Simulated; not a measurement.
Set up this calculation, as the native input.

| Quantity | Value |
| --- | --- |
| Task | density of states |
| Functional | PBEsol |
| Potentials or basis | built-in PAW |
| Cutoff | 420 eV (not typed: the program's choice for these potentials) |
| k mesh | 7 × 7 × 7 |
| Occupations | fermi-dirac, width 0.05 eV |
| Spin | no spin polarisation |
| Hubbard terms | Rh d U = 2 eV |
| Hubbard projectors | ortho-atomic (the default) |
| Double counting | fll (the default) |

The system is CaP2Rh2.

```
CELL_PARAMETERS angstrom
-2.00778 2.00778 4.83372
2.00778 -2.00778 4.83372
2.00778 2.00778 -4.83372
ATOMIC_POSITIONS crystal
Rh 0.25000 0.75000 0.50000
Rh 0.75000 0.25000 0.50000
Ca 0.00000 0.00000 0.00000
P 0.38447 0.38447 0.00000
P 0.61553 0.61553 0.00000
```

The cell is a database's computed one.

The input as run:

input.yaml

```yaml
crystal:
  lattice:
    - [-2.007776695, 2.007776695, 4.8337190747]
    - [2.007776695, -2.007776695, 4.8337190747]
    - [2.007776695, 2.007776695, -4.8337190747]
  atoms:
    - { symbol: Rh, position: [0.25, 0.75, 0.5] }
    - { symbol: Rh, position: [0.75, 0.25, 0.5] }
    - { symbol: Ca, position: [0.0, 0.0, 0.0] }
    - { symbol: P, position: [0.38446554, 0.38446554, 0.0] }
    - { symbol: P, position: [0.61553446, 0.61553446, 0.0] }
hamiltonian:
  xc: pbesol
  pseudopotentials: { kind: paw }
  hubbard: { sites: [{ species: Rh, l: d, u_eff: 2.0 }] }
kpoints:
  mp_grid: { grid: [7, 7, 7] }
scf:
  occupations: { method: fermi_dirac, width: 0.05 }
  n_extra_bands: 12
output:
  forces: true
  stress: true
  eigenvalues: true
  dos: { projected: false, de: 0.05, nscf_kmesh: { grid: [11, 11, 11] } }
```

Potentials or basis: built-in PAW.

Launch:

```bash
$ dft run input.yaml --threads 2 --pin off --max-ram 5632MiB --backend cpu --events-out ev --progress --plain --runs-dir out
```

It gave:

* Pressure: -3.6 GPa
* Largest force: 0.128 eV/Å
* Band gap on the k mesh: none (metal or under the smearing width)
* Density of states at the Fermi level: 2.41 states/eV per cell

Caveat: U without spin polarisation on a metal has little footing; the PAW data sets come from PBE, with cores solved anew for the run's functional, which leaves a small shift of forces and pressure; the U is typed as a test and isn't derived for this compound.

Run time: 11 s on 2 threads of Arm Neoverse V2, on a shared host, peak memory 0.57 GiB.
